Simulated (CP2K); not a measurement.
# YSb (Fm-3m) in CP2K: settings compared

The runs below take YSb through relaxation of cell and atoms, with PBEsol, LDA, RPBE.

All numbers are computed with CP2K 2026.2; they aren't measurements. Logs are shortened: lines on timing, memory, paths and dates and some standing lists are left out, and cuts for length are marked.

### 1 The structure

It takes space group Fm-3m (No. 225, cubic). Conventional cell: a = 6.190 Å, b = 6.190 Å, c = 6.190 Å, α = 90.00°, β = 90.00°, γ = 90.00°. Sb (site symmetry m-3m) has 6 Y at 3.09 to 3.10 Å as nearest neighbours. Y (site symmetry m-3m) is surrounded by 6 Sb at 3.09 to 3.10 Å.

### 2 Relaxation of cell and atoms, PBEsol

Contents of ysb_vcrelax.inp:

```
&GLOBAL
  PROJECT ysb_vcrelax
  RUN_TYPE CELL_OPT
  PRINT_LEVEL LOW
&END GLOBAL
&FORCE_EVAL
  METHOD QS
  STRESS_TENSOR ANALYTICAL
  &DFT
    BASIS_SET_FILE_NAME BASIS_MOLOPT_UZH
    POTENTIAL_FILE_NAME POTENTIAL_UZH
    &MGRID
      CUTOFF 450
      REL_CUTOFF 60
      NGRIDS 5
    &END MGRID
    &QS
      METHOD GPW
      EPS_DEFAULT 1.0E-10
      EXTRAPOLATION USE_PREV_P
    &END QS
    &KPOINTS
      SCHEME MONKHORST-PACK 8 8 8
      GAMMA_CENTERED T
    &END KPOINTS
    &SCF
      SCF_GUESS ATOMIC
      EPS_SCF 1.0E-6
      MAX_SCF 100
      ADDED_MOS 13
      CHOLESKY OFF
      EPS_EIGVAL 1.0E-7
      &DIAGONALIZATION ON
        ALGORITHM STANDARD
      &END DIAGONALIZATION
      &MIXING ON
        METHOD BROYDEN_MIXING
        ALPHA 0.4
        BETA 1.5
        NBUFFER 8
      &END MIXING
      &SMEAR ON
        METHOD FERMI_DIRAC
        ELECTRONIC_TEMPERATURE [K] 580.226
      &END SMEAR
    &END SCF
    &XC
      &XC_FUNCTIONAL
        &GGA_X_PBE_SOL
        &END GGA_X_PBE_SOL
        &GGA_C_PBE_SOL
        &END GGA_C_PBE_SOL
      &END XC_FUNCTIONAL
    &END XC
    &PRINT
      &KPOINTS ON
      &END KPOINTS
      &MULLIKEN ON
        &EACH
          CELL_OPT 0
        &END EACH
        ADD_LAST NUMERIC
      &END MULLIKEN
      &MO ON
        ENERGIES T
        OCCUPATION_NUMBERS T
        &EACH
          QS_SCF 0
          CELL_OPT 0
        &END EACH
        ADD_LAST NUMERIC
      &END MO
    &END PRINT
  &END DFT
  &SUBSYS
    &CELL
      A 4.3769909755 0.0000000000 0.0000000000
      B 2.1884954878 3.7905853770 0.0000000000
      C 2.1884954878 1.2635284590 3.5737981663
      PERIODIC XYZ
    &END CELL
    &COORD
      SCALED
      Sb  0.0000000000 0.0000000000 0.0000000000
      Y   0.5000000000 0.5000000000 0.5000000000
    &END COORD
    &KIND Sb
      BASIS_SET TZVP-MOLOPT-PBE-GTH-q5
      POTENTIAL GTH-PBE-q5
    &END KIND
    &KIND Y
      BASIS_SET TZVP-MOLOPT-PBE-GTH-q11
      POTENTIAL GTH-PBE-q11
    &END KIND
    &PRINT
      &ATOMIC_COORDINATES ON
      &END ATOMIC_COORDINATES
      &CELL ON
      &END CELL
      &SYMMETRY ON
      &END SYMMETRY
    &END PRINT
  &END SUBSYS
  &PRINT
    &FORCES ON
    &END FORCES
    &STRESS_TENSOR ON
    &END STRESS_TENSOR
  &END PRINT
&END FORCE_EVAL
&MOTION
  &CELL_OPT
    OPTIMIZER BFGS
    MAX_ITER 40
    MAX_FORCE [eV*angstrom^-1] 0.05
    RMS_FORCE [eV*angstrom^-1] 0.05
    MAX_DR 1.0E-2
    RMS_DR 1.0E-2
    EXTERNAL_PRESSURE [bar] 0.0
    PRESSURE_TOLERANCE [bar] 300
    KEEP_SPACE_GROUP T
  &END CELL_OPT
  &PRINT
    &TRAJECTORY ON
    &END TRAJECTORY
    &CELL ON
    &END CELL
    &FORCES ON
    &END FORCES
    &STRESS ON
    &END STRESS
    &RESTART OFF
    &END RESTART
    &RESTART_HISTORY OFF
    &END RESTART_HISTORY
  &END PRINT
&END MOTION
```

Potentials or basis: POTENTIAL_UZH Sb GTH-PBE-q5, Y GTH-PBE-q11; TZVP-MOLOPT-PBE-GTH basis.

On the command line:

```sh
> OMP_NUM_THREADS=1 cp2k.psmp -i ysb_vcrelax.inp -o ysb_vcrelax.out
```

ysb_vcrelax.out:

```text

 CP2K| version string:                                       CP2K version 2026.2
 CP2K| Input file name                                           ysb_vcrelax.inp

 GLOBAL| Force Environment number                                              1
 GLOBAL| Basis set file name                                    BASIS_MOLOPT_UZH
 GLOBAL| Potential file name                                       POTENTIAL_UZH
 GLOBAL| MM Potential file name                                     MM_POTENTIAL
 GLOBAL| Coordinate file name                                      __STD_INPUT__
 GLOBAL| Method name                                                        CP2K
 GLOBAL| Project name                                                ysb_vcrelax
 GLOBAL| Run type                                                       CELL_OPT
 GLOBAL| FFT library                                                       FFTW3
 GLOBAL| Diagonalization library                                       ScaLAPACK
 GLOBAL| Cholesky decomposition library                                ScaLAPACK
 GLOBAL| DGEMM library                                                      BLAS
 GLOBAL| Direct generalized diagonalization requested                          F
 GLOBAL| Matrix multiplication library                                 ScaLAPACK
 GLOBAL| Global print level                                                  LOW
 GLOBAL| Total number of message passing processes                             1
 GLOBAL| Number of threads for this process                                    1
 GLOBAL| CPU model name                                                  UNKNOWN

 CELL| Volume [angstrom^3]:                                            59.294165
 CELL| Vector a [angstrom]:       4.377     0.000     0.000   |a| =     4.376991
 CELL| Vector b [angstrom]:       2.188     3.791     0.000   |b| =     4.376991
 CELL| Vector c [angstrom]:       2.188     1.264     3.574   |c| =     4.376991
 CELL| Angle (b,c), alpha [degree]:                                    60.000000
 CELL| Angle (a,c), beta  [degree]:                                    60.000000
 CELL| Angle (a,b), gamma [degree]:                                    60.000000
 CELL| Numerically orthorhombic:                                              NO
 CELL| Periodicity                                                           XYZ

 CELL_REF| Volume [angstrom^3]:                                        59.294165
 CELL_REF| Vector a [angstrom     4.377     0.000     0.000   |a| =     4.376991
 CELL_REF| Vector b [angstrom     2.188     3.791     0.000   |b| =     4.376991
 CELL_REF| Vector c [angstrom     2.188     1.264     3.574   |c| =     4.376991
 CELL_REF| Angle (b,c), alpha [degree]:                                60.000000
 CELL_REF| Angle (a,c), beta  [degree]:                                60.000000
 CELL_REF| Angle (a,b), gamma [degree]:                                60.000000
 CELL_REF| Numerically orthorhombic:                                          NO
 CELL_REF| Periodicity                                                       XYZ

[... 9 lines left out ...]

  Total number of            - Atomic kinds:                                   2
                             - Atoms:                                          2
                             - Shell sets:                                     2
                             - Shells:                                        18
                             - Primitive Cartesian functions:                 11
                             - Cartesian basis functions:                     59
                             - Spherical basis functions:                     52

  Maximum angular momentum of- Orbital basis functions:                        3
                             - Local part of the GTH pseudopotential:          4
                             - Non-local part of the GTH pseudopotential:      4

 MODULE QUICKSTEP: ATOMIC COORDINATES IN ANGSTROM

[... 33 lines left out ...]
 OPT|
 OPT| Pressure deviation [bar]                                    218.4555463118
 OPT| Pressure tolerance [bar]                                    300.0000000000
 OPT| Pressure is converged                                                  YES
 OPT| **************************************************************************

 --------------------------
 OPTIMIZATION STEP:      3
 --------------------------
[... 89 lines left out ...]
 OPT| **************************************************************************
 OPT| Step number                                                              3
 OPT| Optimization method                                                   BFGS
 OPT| Total energy [hartree]                                      -43.7260672611
 OPT| Internal pressure [bar]                                      -4.6608286434
 OPT| Effective energy change [hartree]                            -0.0000001626
 OPT| Predicted energy change [hartree]                            -0.0000000507
 OPT| Scaling factor                                                0.0000000000
 OPT| Step size                                                     0.0009126190
 OPT| Trust radius                                                  0.4724315332
 OPT| Decrease in energy                                                     YES
 OPT|
 OPT| Maximum step size                                             0.0009126190
 OPT| Convergence limit for maximum step size                       0.0100000000
 OPT| Maximum step size is converged                                         YES
 OPT|
 OPT| RMS step size                                                 0.0004211546
 OPT| Convergence limit for RMS step size                           0.0100000000
 OPT| RMS step size is converged                                             YES
 OPT|
 OPT| Maximum gradient                                              0.0000009281
 OPT| Convergence limit for maximum gradient                        0.0009723453
 OPT| Maximum gradient is converged                                          YES
 OPT|
 OPT| RMS gradient                                                  0.0000004283
 OPT| Convergence limit for RMS gradient                            0.0009723453
 OPT| RMS gradient is converged                                              YES
 OPT|
 OPT| Pressure deviation [bar]                                     -4.6608286434
 OPT| Pressure tolerance [bar]                                    300.0000000000
 OPT| Pressure is converged                                                  YES
 OPT| **************************************************************************

 *******************************************************************************
 ***                    GEOMETRY OPTIMIZATION COMPLETED                      ***
 *******************************************************************************

 write_final_structure: Optimization converged, writing XYZ file gladly:
  ysb_vcrelax-FINAL-1_3.xyz

 write_final_structure: Optimization converged, writing CIF file gladly:
  ysb_vcrelax-FINAL-1_3.cif

 write_final_structure: Done!

                    Reevaluating energy at the minimum

 CELL| Volume [angstrom^3]:                                            58.376529
 CELL| Vector a [angstrom]:       4.359     0.000     0.000   |a| =     4.359229
 CELL| Vector b [angstrom]:       2.188     3.770     0.000   |b| =     4.359241
 CELL| Vector c [angstrom]:       2.188     1.264     3.552   |c| =     4.359246
 CELL| Angle (b,c), alpha [degree]:                                    59.820206
 CELL| Angle (a,c), beta  [degree]:                                    59.865278
 CELL| Angle (a,b), gamma [degree]:                                    59.865236
 CELL| Numerically orthorhombic:                                              NO
 CELL| Periodicity                                                           XYZ
[... 407 lines left out ...]
 MO|     20               0.843195              22.944508               0.000000
 MO|     21               0.869839              23.669527               0.000000
 MO| Sum:                                                              16.000000
 MO| E(Fermi):            0.251348 a.u.          6.839525 eV

 [... the levels of further k-points ...]

 !-----------------------------------------------------------------------------!
                     Mulliken Population Analysis

 #  Atom  Element  Kind  Atomic population                           Net charge
       1     Sb       1          5.874724                             -0.874724
       2     Y        2         10.125276                              0.874724
 # Total charge                             16.000000                  0.000000

 !-----------------------------------------------------------------------------!

 ENERGY| Total FORCE_EVAL ( QS ) energy [hartree]            -43.726067261056890
```

It took 2.9 min on 1 thread of Arm Neoverse V2, shared host; peak memory 0.39 GiB.

What came out:

| Quantity | Value |
| --- | --- |
| Free energy | -1189.8468 eV |
| Relaxed volume | 29.19 Å³/atom |
| Relaxed cell | a = 4.359 Å, b = 4.359 Å, c = 4.359 Å, α = 59.82°, β = 59.87°, γ = 59.87° |
| Space group after relaxing (to 0.05 Å) | Fm-3m (No. 225) |
| Energy gained by relaxing | 1.4 meV/atom |
| Ionic steps | 5 |
| Pressure after relaxing | 0.0 GPa |
| Band gap on the k mesh | none (metal or under the smearing width) |
| Mulliken charges | Sb -0.87; Y +0.87 e |

The path:
| step | energy change (eV) | largest force (eV/Å) | volume (Å³) |
| --- | --- | --- | --- |
| 1 | 0.0000 | 0.0000 | 59.29 |
| 2 | -0.0003 | 0.0000 | 59.25 |
| 3 | -0.0027 | 0.0000 | 58.36 |
| 4 | -0.0028 | 0.0000 | 58.38 |
| 5 | -0.0028 | 0.0000 | 58.38 |

Final structure:
```
Sb Y
1.0
     4.35923    0.00000    0.00000
     2.18849    3.77008    0.00000
     2.18849    1.26353    3.55204
Sb Y
1 1
Cartesian
  0.0000 0.0000 0.0000
  4.3681 2.5168 1.7760
```

Levels at points of the mesh, in eV from the Fermi level:
| k point | band 4 | band 5 | band 6 | band 7 | band 8 | band 9 | band 10 | band 11 | band 12 | band 13 |
| --- | --- | --- | --- | --- | --- | --- | --- | --- | --- | --- |
| (0.00, 0.00, 0.00) | -22.59 | -9.85 | 0.80 | 0.83 | 0.83 | 1.04 | 1.06 | 1.07 | 1.70 | 1.70 |
| (0.00, 0.00, 0.50) | -22.60 | -8.31 | -4.27 | -1.81 | -1.79 | 3.02 | 3.05 | 3.31 | 3.55 | 6.40 |
| (0.00, 0.50, 0.00) | -22.60 | -8.31 | -4.27 | -1.81 | -1.79 | 3.02 | 3.05 | 3.31 | 3.55 | 6.40 |
| (0.00, 0.50, 0.50) | -22.63 | -8.66 | -2.91 | -0.70 | -0.67 | -0.56 | 2.57 | 2.93 | 3.66 | 3.66 |
| (0.50, 0.00, 0.00) | -22.60 | -8.31 | -4.27 | -1.81 | -1.79 | 3.02 | 3.05 | 3.30 | 3.55 | 6.40 |
| (0.50, 0.00, 0.50) | -22.63 | -8.66 | -2.91 | -0.70 | -0.68 | -0.56 | 2.58 | 2.93 | 3.65 | 3.66 |
| (0.50, 0.50, 0.00) | -22.63 | -8.66 | -2.91 | -0.70 | -0.68 | -0.56 | 2.58 | 2.93 | 3.65 | 3.66 |
| (0.50, 0.50, 0.50) | -22.60 | -8.32 | -4.27 | -1.79 | -1.78 | 3.03 | 3.03 | 3.29 | 3.58 | 6.43 |

Caveat: Mulliken charges move with the basis; the potentials were made for another functional, which shifts forces and pressure; the basis of atomic orbitals isn't converged, which shifts pressures, moduli and gaps; the run breaks the cell's symmetry a little.

(Continued in part 2 of 2.)
